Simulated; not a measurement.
The system is CrN.

```
Cr N
1.0
     2.93230    0.00000    0.00000
     0.00000    2.93230    0.00000
     0.00000    0.00000    4.13465
Cr N
2 2
Direct
  0.50000 0.00000 0.26988
  0.00000 0.50000 0.73012
  0.00000 0.50000 0.23500
  0.50000 0.00000 0.76501
```

The cell is a database's computed one.

Base run:

* Program: an electronic-structure code
* Functional: PBEsol
* Potentials or basis: built-in PAW
* Cutoff: 420 eV (not typed: the program's choice for these potentials)
* k mesh: 8 × 8 × 6
* Occupations: fermi-dirac, width 0.05 eV
* Spin: collinear spin, ferromagnetic start
* Starting moments: [4.5, 4.5, 0.0, 0.0] μB
* Fixed moment: 9 μB

Its results: pressure 49.2 GPa; site moments Cr +2.94; N +0.71 μB; largest force 1.396 eV/Å.

Question: The run is repeated on the same cell with these changes: fixed moment from 9 μB to 6 μB; moments at the start from [4.5, 4.5, 0.0, 0.0] to [3.0, 3.0, 0.0, 0.0]. What comes out?

Answer: Pressure 2.6 GPa; site moments Cr +2.43; N +0.04 μB; largest force 1.252 eV/Å.

Caveats: the total moment is fixed, so each spin has its own Fermi level; only a ferromagnetic start was run, and an antiferromagnetic order may lie lower in energy; the PAW data sets come from PBE, with cores solved anew for the run's functional, which leaves a small shift of forces and pressure; forces of over 1 eV/Å show positions far from the minimum, so gaps and moduli don't describe the material at rest; the thresholds are loose for stress; the pressure on the cell as given is tens of GPa (some runs).

Timing: of two timed runs behind this (PBEsol single point; inputs of 4 atoms), the shorter took 3.4 s of wall time and the longer 4.4 s, on 2 threads of Intel Xeon Platinum 8259CL (Skylake/Cascade Lake). Launch command: `dft run input.yaml --threads 2 --pin off --max-ram 5632MiB --backend cpu --events-out ev --progress --plain --runs-dir out`. The hosts were shared, and the program was a development build.
